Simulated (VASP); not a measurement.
# MnS (F-43m) in VASP: single point with revPBE+U

Aim: the single point of MnS with revPBE+U.

All numbers are computed with VASP 6.6.1; they aren't measurements. Logs are shortened: lines on timing, memory, paths and dates and some standing lists are left out, and cuts for length are marked.

## (1) Starting point

The structure is cubic, space group F-43m (No. 216). Conventional cell: a = 4.947 Å, b = 4.947 Å, c = 4.947 Å, α = 90.00°, β = 90.00°, γ = 90.00°. Mn (site symmetry -43m) has 4 S at 2.14 Å as nearest neighbours. S (site symmetry -43m) is surrounded by 4 Mn at 2.14 Å.

The cell is a database's computed one.

## (2) Single point, revPBE+U, collinear spin, typed start

Input file INCAR:

```
SYSTEM = MnS
PREC     = Accurate       ! precision mode
ENCUT    = 520            ! plane-wave cutoff, eV
EDIFF    = 1E-7           ! SCF threshold, eV
ISMEAR   = 0              ! smearing method
SIGMA    = 0.01           ! smearing width, eV
LREAL    = .False.        ! projectors in reciprocal space
LASPH    = .True.         ! aspherical terms in the spheres
NELM     = 150            ! most SCF steps
ALGO     = Normal         ! electronic algorithm
ISIF     = 2              ! what is computed and relaxed
LWAVE    = .False.        ! write WAVECAR
LCHARG   = .False.        ! write CHGCAR
ISPIN    = 2              ! spin polarisation
MAGMOM   = 4 0            ! initial moments
LORBIT   = 11             ! projections on sites
LMAXMIX  = 4              ! l up to which the mixer works
LDAU     = .True.         ! DFT+U
LDAUTYPE = 2            
LDAUL    = 2 -1           ! shell
LDAUU    = 4.5 0          ! U, eV
LDAUJ    = 0 0          
LDAUPRINT= 1            
GGA      = RE             ! functional
NBANDS   = 20             ! bands
```

Input file KPOINTS:

```
Automatic mesh
0
Gamma
  9 9 9
  0 0 0
```

Input file POSCAR:

```
MnS
1.0
    0.0000000000      2.4734634191      2.4734634191
    2.4734634191      0.0000000000      2.4734634191
    2.4734634191      2.4734634191      0.0000000000
Mn S
1 1
Direct
    0.0000000000      0.0000000000      0.0000000000
    0.7500000000      0.7500000000      0.7500000000
```

Potentials or basis: VASP PAW PBE potentials, release 64 (Mn_pv, S).

Launch:

```
$ cat potpaw_PBE.64/Mn_pv/POTCAR potpaw_PBE.64/S/POTCAR > POTCAR
$ mpirun -np 1 vasp_std > vasp.out
```

OUTCAR:

```text
SYSTEM = MnS
   PREC = Accurate
   ENCUT = 520
   EDIFF = 1E-7
   ISMEAR = 0
   LREAL = .False.
   LASPH = .True.
   NELM = 150
   ISIF = 2
   ISPIN = 2
   LORBIT = 11
   GGA = RE

 ion  position               nearest neighbor table
   1  0.000  0.000  0.000-   2 2.14   2 2.14   2 2.14   2 2.14
   2  0.750  0.750  0.750-   1 2.14   1 2.14   1 2.14   1 2.14

  LATTYP: Found a face centered cubic cell.
 ALAT       =     4.9469268382

  Lattice vectors:

 A1 = (   0.0000000000,   2.4734634191,   2.4734634191)
 A2 = (   2.4734634191,   0.0000000000,   2.4734634191)
 A3 = (   2.4734634191,   2.4734634191,   0.0000000000)

Analysis of symmetry for initial positions (statically):
=====================================================================
 Subroutine PRICEL returns:
 Original cell was already a primitive cell.

 Routine SETGRP: Setting up the symmetry group for a
 face centered cubic supercell.

 Subroutine GETGRP returns: Found 24 space group operations
 (whereof 24 operations were pure point group operations)
 out of a pool of 48 trial point group operations.

The static configuration has the point symmetry T_d .

Analysis of symmetry for dynamics (positions and initial velocities):
=====================================================================
 Subroutine PRICEL returns:
 Original cell was already a primitive cell.

 Routine SETGRP: Setting up the symmetry group for a
 face centered cubic supercell.

 Subroutine GETGRP returns: Found 24 space group operations
 (whereof 24 operations were pure point group operations)
 out of a pool of 48 trial point group operations.

The dynamic configuration has the point symmetry T_d .

Analysis of structural, dynamic, and magnetic symmetry:
=====================================================================
 Subroutine PRICEL returns:
 Original cell was already a primitive cell.

 Routine SETGRP: Setting up the symmetry group for a
 face centered cubic supercell.

 Subroutine GETGRP returns: Found 24 space group operations
 (whereof 24 operations were pure point group operations)
 out of a pool of 48 trial point group operations.

The overall configuration has the point symmetry T_d .

 Subroutine INISYM returns: Found 24 space group operations
 (whereof 24 operations are pure point group operations),
 and found     1 'primitive' translations

----------------------------------------------------------------------------------------

                                     Primitive cell

  volume of cell :      30.2654

  direct lattice vectors                    reciprocal lattice vectors
     0.000000000  2.473463419  2.473463419    -0.202145702  0.202145702  0.202145702
     2.473463419  0.000000000  2.473463419     0.202145702 -0.202145702  0.202145702
     2.473463419  2.473463419  0.000000000     0.202145702  0.202145702 -0.202145702

  length of vectors
     3.498005513  3.498005513  3.498005513     0.350126627  0.350126627  0.350126627

  position of ions in fractional coordinates (direct lattice)
     0.000000000  0.000000000  0.000000000
     0.750000000  0.750000000  0.750000000

  ion indices of the primitive-cell ions
   primitive index   ion index
                 1           1
                 2           2

----------------------------------------------------------------------------------------

 KPOINTS: Automatic mesh

Automatic generation of k-mesh.
 Grid dimensions read from file:
 generate k-points for:    9    9    9

 Generating k-lattice:
[... 62 lines left out ...]
   EDIFF  = 0.1E-06   stopping-criterion for ELM
   LREAL  =      F    real-space projection
   EDIFFG = 0.1E-05   stopping-criterion for IOM
   NSW    =      0    number of steps for IOM
   IBRION =     -1    ionic relax: 0-MD 1-quasi-New 2-CG
   NFREE  =      0    steps in history (QN), initial steepest desc. (CG)
   ISIF   =      2    stress and relaxation
   ISYM   =      2    0-nonsym 1-usesym 2-fastsym
   POTIM  = 0.5000    time-step for ionic-motion
   TEBEG  =    0.0;   TEEND  =   0.0 temperature during run
   PSTRESS=    0.0 pullay stress
   NELECT =      19.0000    total number of electrons
   NUPDOWN=      -1.0000    fix difference up-down
   EMIN   =  10.00;   EMAX   =-10.00  energy-range for DOS
   EFERMI =   0.00;   METHOD = LEGACY
   ISMEAR =     0;   SIGMA  =   0.01  broadening in eV -4-tet -1-fermi 0-gaus
   EFERMI_NEDOS =   21; number of points for ismear=-14 and -15
   IALGO  =     38    algorithm
   IMIX   =      4    mixing-type and parameters
     AMIX     =   0.40;   BMIX     =  1.00
     AMIX_MAG =   1.60;   BMIX_MAG =  1.00
  volume/ion in A,a.u.               =      15.13       102.12
  Fermi-wavevector in a.u.,A,eV,Ry     =   1.401771  2.648964 26.734947  1.964963
  Thomas-Fermi vector in A             =   2.524600
   LORBIT       =     11    0 simple, 1 ext, 2 COOP (PROOUT), +10 PAW based schemes
 LDA+U is selected, type is set to LDAUTYPE =  2
   angular momentum for each species LDAUL =     2   -1
   U (eV)           for each species LDAUU =   4.5  0.0
   J (eV)           for each species LDAUJ =   0.0  0.0
   GGA     = RE    functional components
   LHFCALC =     F    Hartree Fock is set to
   AEXX    =    0.0000 exact exchange contribution
   IVDW    =     0    specifies the selected vdW correction
   LEPSILON=     F    determine dielectric tensor
   LRPA    =     F    only Hartree local field effects (RPA)
 spin polarized calculation
 Gauss-broadening in eV      SIGMA  =   0.01
  energy-cutoff  :      520.00
  volume of cell :       30.27
 maximum number of plane-waves:       869
 NGX is ok and might be reduce to    28
   NGX = 13   NGY = 13   NGZ = 13

atom =   1  type =  1  l = 2

 onsite density matrix

spin component  1

  0.9178 -0.0000 -0.0000  0.0000 -0.0000
 -0.0000  0.9178 -0.0000 -0.0000  0.0000
 -0.0000 -0.0000  0.9267 -0.0000 -0.0000
  0.0000 -0.0000 -0.0000  0.9178  0.0000
 -0.0000  0.0000 -0.0000  0.0000  0.9267

spin component  2

  0.1442  0.0000 -0.0000 -0.0000  0.0000
  0.0000  0.1442  0.0000  0.0000  0.0000
 -0.0000  0.0000  0.0364 -0.0000 -0.0000
 -0.0000  0.0000 -0.0000  0.1442  0.0000
  0.0000  0.0000 -0.0000  0.0000  0.0364

 occupancies and eigenvectors

  o =  0.0364  v =  0.0000  0.0000  0.0000  0.0000  0.0000  0.0000  0.0000  0.2192  0.0000  0.9757      0.0000  0.0000  0.0000  0.0000  0.0000  0.0000  0.0000  0.0000  0.0000  0.0000
  o =  0.0364  v =  0.0000  0.0000  0.0000  0.0000  0.0000 -0.0000 -0.0000 -0.9757 -0.0000  0.2192      0.0000  0.0000  0.0000  0.0000  0.0000  0.0000  0.0000  0.0000  0.0000  0.0000
  o =  0.1442  v =  0.0000  0.0000  0.0000  0.0000  0.0000 -0.0000  0.0183  0.0000 -0.9998  0.0000      0.0000  0.0000  0.0000  0.0000  0.0000  0.0000  0.0000  0.0000  0.0000  0.0000
  o =  0.1442  v =  0.0000  0.0000  0.0000  0.0000  0.0000  1.0000  0.0000 -0.0000 -0.0000  0.0000      0.0000  0.0000  0.0000  0.0000  0.0000  0.0000  0.0000  0.0000  0.0000  0.0000
  o =  0.1442  v =  0.0000  0.0000  0.0000  0.0000  0.0000  0.0000 -0.9998  0.0000 -0.0183 -0.0000      0.0000  0.0000  0.0000  0.0000  0.0000  0.0000  0.0000  0.0000  0.0000  0.0000
  o =  0.9178  v =  1.0000  0.0000  0.0000  0.0000  0.0000  0.0000  0.0000  0.0000  0.0000  0.0000      0.0000  0.0000  0.0000  0.0000  0.0000  0.0000  0.0000  0.0000  0.0000  0.0000
  o =  0.9178  v =  0.0000 -0.6231  0.0000 -0.7821  0.0000  0.0000  0.0000  0.0000  0.0000  0.0000      0.0000  0.0000  0.0000  0.0000  0.0000  0.0000  0.0000  0.0000  0.0000  0.0000
  o =  0.9178  v =  0.0000 -0.7821  0.0000  0.6231  0.0000  0.0000  0.0000  0.0000  0.0000  0.0000      0.0000  0.0000  0.0000  0.0000  0.0000  0.0000  0.0000  0.0000  0.0000  0.0000
  o =  0.9267  v =  0.0000  0.0000  0.8809 -0.0000 -0.4734  0.0000  0.0000  0.0000  0.0000  0.0000      0.0000  0.0000  0.0000  0.0000  0.0000  0.0000  0.0000  0.0000  0.0000  0.0000
  o =  0.9267  v =  0.0000  0.0000  0.4734  0.0000  0.8809  0.0000  0.0000  0.0000  0.0000  0.0000      0.0000  0.0000  0.0000  0.0000  0.0000  0.0000  0.0000  0.0000  0.0000  0.0000

 number of electron      18.9999986 magnetization       4.6049251

 Free energy of the ion-electron system (eV)
  ---------------------------------------------------
  ext. energy  EPLUGINS =         0.00000000
  ---------------------------------------------------
  free energy    TOTEN  =        -9.88875333 eV

  energy without entropy =       -9.88870657  energy(sigma->0) =       -9.88872995

 E-fermi :   8.4287     XC(G=0): -11.0345

 val. band max:        8.4152349525   @ k =   0.2222   0.1111   0.0000
 cond. band min:       8.4390645265   @ k =   0.3333   0.2222   0.1111
 fundamental gap:      0.0238295740
 Fermi energy:         8.4286560401

 spin component 1

 k-point     1 :       0.0000    0.0000    0.0000
  band No.  band energies     occupation
      1     -42.3407      1.00000
      2     -42.3407      1.00000
      3     -42.3407      1.00000
      4      -7.5114      1.00000
      5       1.0479      1.00000
      6       1.0479      1.00000
[... 1097 lines left out ...]
     19      25.5794      0.00000
     20      25.5794      0.00000

 [... further k-points ...]

------------------------ aborting loop because EDIFF is reached ----------------------------------------

  FORCE on cell =-STRESS in cart. coord.  units (eV):
  Direction    XX          YY          ZZ          XY          YZ          ZX
  --------------------------------------------------------------------------------------
  -------------------------------------------------------------------------------------
  Total       11.2894643     11.2894643     11.2894643      0.0000000     -0.0000000      0.0000000
  in kB      597.6369553    597.6369553    597.6369553      0.0000000     -0.0000000      0.0000000
  external PRESSURE =     597.6369553 kB  Pullay stress =       0.0000000 kB

 VOLUME and BASIS-vectors are now :
 -----------------------------------------------------------------------------
  energy-cutoff  :      520.00
  volume of cell :       30.27
      direct lattice vectors                 reciprocal lattice vectors
     0.000000000  2.473463419  2.473463419    -0.202145702  0.202145702  0.202145702
     2.473463419  0.000000000  2.473463419     0.202145702 -0.202145702  0.202145702
     2.473463419  2.473463419  0.000000000     0.202145702  0.202145702 -0.202145702

 POSITION                                       TOTAL-FORCE (eV/Angst)
 -----------------------------------------------------------------------------------
      0.00000      0.00000      0.00000        -0.000000     -0.000000     -0.000000
      3.71020      3.71020      3.71020         0.000000      0.000000      0.000000
 -----------------------------------------------------------------------------------
    total drift:                               -0.000000     -0.000000     -0.000000

  FREE ENERGIE OF THE ION-ELECTRON SYSTEM (eV)
  ---------------------------------------------------
  free  energy   TOTEN  =        -9.8887533344 eV

  energy  without entropy=       -9.8887065698  energy(sigma->0) =       -9.88872995

 total charge

# of ion       s       p       d       tot
------------------------------------------
    1        0.369   6.427   5.083  11.878
    2        1.333   2.657   0.000   3.991
--------------------------------------------------
tot          1.702   9.084   5.083  15.868

 magnetization (x)

# of ion       s       p       d       tot
------------------------------------------
    1        0.054   0.108   4.092   4.253
    2        0.002   0.015   0.000   0.017
--------------------------------------------------
tot          0.056   0.123   4.092   4.270
```

Run time: 23 s. Hardware: 1 thread of Intel Xeon 6975P-C (Granite Rapids), shared host; peak memory 0.18 GiB.

Results:

- Free energy: -9.8888 eV
- Pressure: 59.8 GPa
- Band gap on the k mesh: none (metal or under the smearing width)
- Net moment: 4.60 μB per cell
- Site moments: Mn +4.25; S +0.02 μB
- Valence electrons inside the program's atomic spheres: Mn 11.88; S 3.99

Levels at points of the mesh, in eV from the Fermi level:
Spin up:
```tsv
k point	band 8	band 9	band 10	band 11	band 12	band 13	band 14	band 15	band 16	band 17
(0.00, 0.00, 0.00)	-5.29	-5.29	1.14	1.14	1.14	2.90	6.65	6.65	6.65	11.81
```
Spin down:
```csv
k point,band 4,band 5,band 6,band 7,band 8,band 9,band 10,band 11
"(0.00, 0.00, 0.00)",-15.57,-4.08,-4.08,-4.08,2.08,2.08,3.51,5.41
```

Eigenvalues of the final occupation matrices:
```
    site  spin  trace               eigenvalues
site 1 d     1   4.61  0.92 0.92 0.92 0.93 0.93
site 1 d     2   0.51  0.04 0.04 0.14 0.14 0.14
```

Caveat: the pressure on the cell as given is tens of GPa; the PAW data sets were made with another functional, which shifts forces and pressure a little; a cell with one magnetic atom can't hold antiferromagnetic order, which such compounds often take.
